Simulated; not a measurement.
## CdPd, one cell by several methods

```
CELL_PARAMETERS angstrom
3.02760 0.03028 0.03028
0.03028 3.02760 0.03028
0.03631 0.03631 3.63100
ATOMIC_POSITIONS crystal
Cd 0.00000 0.00000 0.00000
Pd 0.50000 0.50000 0.50000
```

Atom numbers follow the list: Cd1, Pd2.

The cell is COD entry 1524979, as deposited and not checked against the literature; nothing was relaxed. The listed cell was then made from it by scaling, straining or moving an atom.

Spin polarisation is left out, and whether a magnetic state lies lower isn't shown here.

Methods: DFT, PBEsol, PAW with the program's default frozen-core files, scalar-relativistic; DFT, PBEsol, all-electron PAW with datasets made for the crystal, scalar-relativistic; DFT, PBEsol, all-electron LAPW, scalar-relativistic.

For PAW: a Γ-centred 11×11×9 k mesh, Fermi–Dirac smearing of 0.05 eV, cutoff 420 eV, no spin polarisation; the PAW files were made with PBE, and the program remakes their frozen cores for this functional. The crystal-made all-electron datasets (AE datasets) take a cutoff of 260 eV at this cell. LAPW targets a basis error of 0.5 meV/atom. The runs share mesh, smearing and spin set-up. Plane-wave (PAW) pressures include the program's estimate of the Pulay term.

Stress and pressure are positive in compression.

The change that made this cell: equal xy, yz and zx engineering shear strains of +2 %.

No spin–orbit coupling: at heavy atoms the gradients can be off by tens of per cent for that reason.

In a metal, gradients converge slowly with the k mesh: the values move by tens of per cent from one mesh to another, at times in sign, so only the comparison on one mesh counts.

```
                             quantity    PAW  AE datasets   LAPW
                       pressure (GPa)  -1.20        -1.23  -1.23
                      stress xx (GPa)  -1.46        -1.49  -1.49
                      stress zz (GPa)  -0.67        -0.69  -0.69
                      stress yz (GPa)  -1.43        -1.43  -1.43
                      stress xz (GPa)  -1.43        -1.43  -1.43
                      stress xy (GPa)  -0.96        -0.96  -0.96
field gradient Vzz at Cd1 (10²¹ V/m²)      ?            ?      –
field gradient Vzz at Pd2 (10²¹ V/m²)   3.52            ?      –
```

**Question.** What belongs in the row "field gradient Vzz at Pd2 (10²¹ V/m²)", column "AE datasets"?

**Answer.** 3.46.

**Question.** What belongs in the row "field gradient Vzz at Cd1 (10²¹ V/m²)", column "PAW"?

**Answer.** -3.97.

**Question.** What belongs in the row "field gradient Vzz at Cd1 (10²¹ V/m²)", column "AE datasets"?

**Answer.** -4.05.

Run times: 3 timed runs behind this (inputs of 2 atoms) needed 18 s to 1.7 min of wall time each, on one thread of Arm Neoverse V1. Launch command: `dft run input.yaml --threads 1 --pin off --max-ram 3072MiB --backend cpu --events-out ev --progress --plain --runs-dir out`. The hosts were shared with other jobs. The program was a development build.
